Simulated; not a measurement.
**From barrier to diffusion: Se in ZrO₂**

These are results of DFT PBE, scalar-relativistic, plane waves, PAW, not measurements. (420 eV cutoff, 2×2×2 k-mesh, Gaussian smearing of 0.02 eV, no spin polarisation)

Host crystal, relaxed:

```cif
data_structure
_symmetry_space_group_name_H-M 'P 1'
_symmetry_Int_Tables_number 1
_cell_length_a 3.6210
_cell_length_b 3.6210
_cell_length_c 5.2824
_cell_angle_alpha 90.000
_cell_angle_beta 90.000
_cell_angle_gamma 90.000
_cell_volume 69.26
loop_
_atom_site_label
_atom_site_type_symbol
_atom_site_fract_x
_atom_site_fract_y
_atom_site_fract_z
_atom_site_occupancy
Zr1 Zr 0.00000 0.00000 0.00000 1
Zr2 Zr 0.50000 0.50000 0.50000 1
O1 O 0.00000 0.50000 0.30719 1
O2 O 0.00000 0.50000 0.80719 1
O3 O 0.50000 0.00000 0.69281 1
O4 O 0.50000 0.00000 0.19281 1
```

In a supercell of 24 host sites, Se trades places with a neighbouring O vacancy, moving 2.22 Å. Climbing-image nudged elastic band at fixed cell; the order of the saddle wasn't checked, and the small cell leaves errors of about a tenth of an eV.

```csv
image,path (Å),E − E(0) (eV)
0,0.00,0.000
1,1.31,0.557
2,2.62,0.835
3,3.92,1.855
4,5.23,0.835
5,6.54,0.557
6,7.85,0.000
```

Q: What are the barriers forward and back, and what attempt frequency does the shape suggest?

A: Forward 1.86 eV, back 1.86 eV, the ends being level. For a sinusoidal profile E_b sin²(πx/l), with the Se atom alone moving, ν = (1/l)√(E_b/2m) = 4.8×10¹² s⁻¹, within an order of magnitude of the customary 10¹³ s⁻¹; a true prefactor needs the vibrations at the minimum and at the saddle.

Q: With ν = 10¹³ s⁻¹, how often does the exchange happen at 300, 600 and 1000 K once atom and vacancy are neighbours, taking the host as solid throughout? Does that give the diffusivity?

A: k = ν exp(−E_b/k_BT):
```json
{"T (K)": "300", "k (1/s)": "6.9×10⁻¹⁹", "wait (s)": "1.5×10¹⁸"}
{"T (K)": "600", "k (1/s)": "2.6×10⁻³", "wait (s)": "382"}
{"T (K)": "1000", "k (1/s)": "4475", "wait (s)": "2.2×10⁻⁴"}
```

No. The atom can jump only when a vacancy is beside it, so where vacancies are thermal the activation energy of diffusion adds the vacancy's formation energy less any binding to Se; where doping, quenching or off-stoichiometry fixes their number, it doesn't. And repeated exchanges only swap the two back and forth: Se gets on when the vacancy moves round it by other jumps, which the correlation factor counts. An error of 0.1 eV in the barrier changes k by a factor of 48 at 300 K and 3.2 at 1000 K.

Cost: 1 run of about 72 core-minutes, on AMD EPYC (Zen 3) (shared hosts).